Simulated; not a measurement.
The cell is NbTe4 (started from an entry of an open crystallographic database); cell and atoms were relaxed with r2SCAN. The symmetry is P4/mcc (No. 124, tetragonal); conventional cell a = 6.602 Å, c = 6.943 Å, 30.26 Å³ an atom. Nb is surrounded by 8 Te at 2.90 Å; Te is surrounded by 2 Nb at 2.90 Å and 3 Te at 2.97–3.29 Å.

```xyz
10
Lattice="6.6022 0.0000 0.0000 0.0000 6.6022 0.0000 0.0000 0.0000 6.9431" Properties=species:S:1:pos:R:3 pbc="T T T"
Nb    0.0000    0.0000    1.7149
Nb    0.0000    0.0000    5.1865
Te    0.9179    2.1351   -0.0208
Te    4.4671    0.9179   -0.0208
Te    5.6842    4.4671   -0.0208
Te    2.1351    5.6842   -0.0208
Te    5.6842    2.1351    3.4507
Te    2.1351    0.9179    3.4507
Te    0.9179    4.4671    3.4507
Te    4.4671    5.6842    3.4507
```

The questions ask for values computed with an electronic-structure code on this geometry. (Simulation; no magnetic order is allowed.)

Q: Is there a gap with PBE, and of what kind?

A: With PBE the bands overlap by 0.76 eV (counted from 1, band 77 peaks at R–A (0.10 of the way from R) and band 78 bottoms out at X–M (0.40 of the way from X)): no gap.

Q: What does PBE+SOC give for the gap (4×4×4 mesh)?

A: PBE+SOC gives no gap: the lowest nominally empty band dips 0.64 eV below the top of the last filled one (its bottom at X–M (0.40 of the way from X), the top at R–A (0.10 of the way from R)), so the cell is a metal or semimetal at this level.

Q: How does the gap change from PBE to r2SCAN (4×4×4)?

A: With r2SCAN the bands overlap by 0.91 eV (counted from 1, band 77 peaks at R–A (0.10 of the way from R) and band 78 bottoms out at X–M (0.40 of the way from X)): no gap.

Q: What do these levels agree on?

A: No level opens a gap, but no hybrid is among them, and semilocal functionals can close a real gap.

Only the levels marked +SOC include spin-orbit coupling.

Where an edge lies off the special points, it is a point of the mesh or the k point where a search put PBE's edge or least direct gap, reused for the other functionals, whose own edges may lie a little apart; PBE's own value is read along its path and can be a few hundredths of an eV high.

Timing: 5 timed runs behind this (inputs of 10 atoms) took 8.3 s to 1.7 min of wall time each (median 28 s), on 2 threads of AMD EPYC 7R13 (Zen 3), plus one NVIDIA H100 GPU for one of the runs. Among them: PBE band structure, 25 s on 2 threads; r2SCAN single point, 28 s on 2 threads; PBE relaxation, 65 s on 2 threads; r2SCAN relaxation, 1.7 min on 2 threads. Launch command of the longest: `dft run input.yaml --threads 2 --pin off --max-ram 29491MiB --backend cpu --events-out ev --progress --plain --runs-dir out`. The times give a sense of scale, and aren't a controlled comparison. The hosts were shared with other jobs. The program was a development build.
